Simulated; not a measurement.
RbAsF₆: vacancy migration on the F sublattice

Level of theory: DFT PBEsol, scalar-relativistic, plane waves, PAW. The runs took a 420 eV cutoff, a Γ-centred 4×3×3 mesh and Gaussian smearing (0.05 eV). No spin polarisation.

The perfect supercell:

```
Rb As F
1.0
     0.00000    0.00000   -7.53249
     3.80089   -6.58333    0.00000
    -7.60178    0.00000    0.00000
Rb As F
3 3 18
Direct
  0.16667 0.66667 0.33333
  0.83333 0.33333 0.66667
  0.50000 0.00000 0.00000
  0.33333 0.33333 0.66667
  0.00000 0.00000 0.00000
  0.66667 0.66667 0.33333
  0.13593 0.92420 0.78688
  0.80260 0.59086 0.12021
  0.46927 0.25753 0.45354
  0.13593 0.86268 0.07580
  0.80260 0.52935 0.40914
  0.46927 0.19601 0.74247
  0.19740 0.12021 0.52935
  0.86407 0.78688 0.86268
  0.53073 0.45354 0.19601
  0.19740 0.47065 0.59086
  0.86407 0.13732 0.92420
  0.53073 0.80399 0.25753
  0.19740 0.40914 0.87979
  0.86407 0.07580 0.21312
  0.53073 0.74247 0.54646
  0.13593 0.21312 0.13732
  0.80260 0.87979 0.47065
  0.46927 0.54646 0.80399
```

Atom 7 (F) is removed, leaving a vacancy of charge +1 (uniform background), and atom 10 jumps 2.46 Å into it. The vacancy and the half-way point are each relaxed at fixed cell, keeping their symmetry. The supercell is small.

Task: How high does the half-way point lie?

Result: Symmetry doesn't hold the atom half-way in this supercell: it slides off along the path as the atoms relax, so this start gives no barrier.

Cost: 2 runs of about 68 core-minutes in all, on Arm Neoverse V1 (shared hosts).